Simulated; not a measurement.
## CaNi2 under changes of volume

One of the cells (15.073 Å³/atom); the others are scaled copies at fixed shape and fractional positions:

```
CELL_PARAMETERS angstrom
0.00000 3.56266 3.56266
3.56266 0.00000 3.56266
3.56266 3.56266 0.00000
ATOMIC_POSITIONS crystal
Ni 0.12500 0.12500 0.62500
Ni 0.12500 0.62500 0.12500
Ni 0.62500 0.12500 0.12500
Ni 0.12500 0.12500 0.12500
Ca 0.75000 0.75000 0.75000
Ca 0.50000 0.50000 0.50000
```

The cell is a database's computed one.

```yaml
Program: an electronic-structure code
Functional: RPBE
Dispersion: D4
Potentials_or_basis: built-in PAW
Cutoff: "420 eV (not typed: the program's choice for these potentials)"
k_mesh: 7 × 7 × 7
Occupations: fermi-dirac, width 0.05 eV
Spin: collinear spin, ferromagnetic start
Starting_moments: "[1.0, 1.0, 1.0, 1.0, 0.0, 0.0] μB"
```

```csv
volume (Å³/atom),energy over the lowest point (meV/atom),pressure (GPa)
14.169,24.06,7.9
14.470,11.67,5.4
14.772,3.83,3.1
15.073,0.09,1.0
15.375,0.00,-0.8
15.676,?,?
15.978,9.34,-3.9
```

**Question.** What does the run at 15.676 Å³/atom give?

**Answer.** Energy over the lowest point 3.20 meV/atom; pressure -2.5 GPa.

Worked out: A Birch-Murnaghan fit of order 3 (a polynomial in V^(-2/3)) to the other rows has its minimum at 15.23 Å³/atom with B0 = V·E''(V) = 93 GPa and B' = 4.6. It gives 3.19 meV/atom at 15.676 Å³/atom, against the run's 3.20, and -dE/dV = -2.5 GPa, against -2.5.

Energies are extrapolated to zero smearing.

Caveats: pairwise dispersion overbinds metals, which lowers pressure and volume; the PAW data sets come from PBE, with cores solved anew for the run's functional, which leaves a small shift of forces and pressure; the starting moments weren't kept.

Run times: 7 timed runs behind this (RPBE+D4 single point; inputs of 6 atoms) needed 3.8 to 4.5 s of wall time each (median 4 s), on 2 threads of AMD EPYC 9B45 (Zen 5). Launch command: `dft run input.yaml --threads 2 --pin off --max-ram 5120MiB --backend cpu --events-out ev --progress --plain --runs-dir out`. The hosts were shared, and the program was a development build.
